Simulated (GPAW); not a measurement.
LaN:

```xyz
4
Lattice="4.1362 0.0000 0.0000 -2.0681 3.5821 0.0000 0.0000 0.0000 5.9226" Properties=species:S:1:pos:R:3 pbc="T T T"
La    2.0681    1.1940    2.9468
La    0.0000    2.3880    5.9081
N     2.0681    1.1940    5.4041
N     0.0000    2.3880    2.4428
```

The cell comes from a database or a generator and needn't be the stable form of this composition.

Base run:

```yaml
Program: GPAW 26.7.0
Functional: LDA
Potentials_or_basis: the program's PAW data sets (release 1.2.1) made for this functional
Cutoff: 800 eV
Basis: pw
k_mesh: 5 × 5 × 3
Occupations: fermi-dirac, width 0.05 eV
Spin: no spin polarisation
```

Its results: band gap on the k mesh 1.04 eV, indirect (least direct gap 1.49 eV); pressure -4.6 GPa; largest force 0.033 eV/Å.

**Question.** The run is repeated on the same cell with these changes: functional from LDA to r2SCAN; potentials or basis from the program's PAW data sets (release 1.2.1) made for this functional to GPAW PAW data sets (gpaw-data 1.2.1). What comes out?

**Answer.** Band gap on the k mesh 1.51 eV, indirect (least direct gap 1.94 eV); pressure 0.2 GPa; largest force 0.032 eV/Å.

Caveats: one-centre terms of the f shell are cut off; spin-orbit coupling is left out, which moves the levels of the heavy elements; the PAW data sets were made with another functional, which shifts forces and pressure a little (some runs).

A k mesh can miss the band edges.

Not every run made on this cell is shown here.

Wall times with 4 atoms in the input: LDA band structure, 4.7 min; r2SCAN band structure, 12 min. They ran on one thread of Arm Neoverse V2. The times give a sense of scale, and aren't a controlled comparison. The hosts were shared with other jobs, which can slow a run.
